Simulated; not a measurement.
Theory: DFT PBEsol, scalar-relativistic, plane waves, PAW. Settings: cutoff 420 eV, Γ-centred meshes no coarser than 0.19 Å⁻¹ for metals and 0.3 Å⁻¹ for insulators (2π included), Gaussian smearing.

These are static lattice energies at zero pressure. The comparison covers the computed candidates alone. The k mesh leaves about 4 meV/atom of noise in metals. No run is spin-polarised.

28 distinct structures were compared, and only named types are asked about.

(1) Which is lower for B, the alpha-gallium or the alpha-boron structure, and by how much?

Answers

(1) The alpha-boron structure, by 244 meV/atom. It takes 7.1 Å³/atom against 6.3.

Run times: 34 of the runs behind this (PBEsol cell relaxation) needed 6.7 s to 31 min of wall time each (median 43 s), on 1 to 4 threads of Arm Neoverse V2 (where recorded). Some shared hosts; development build.
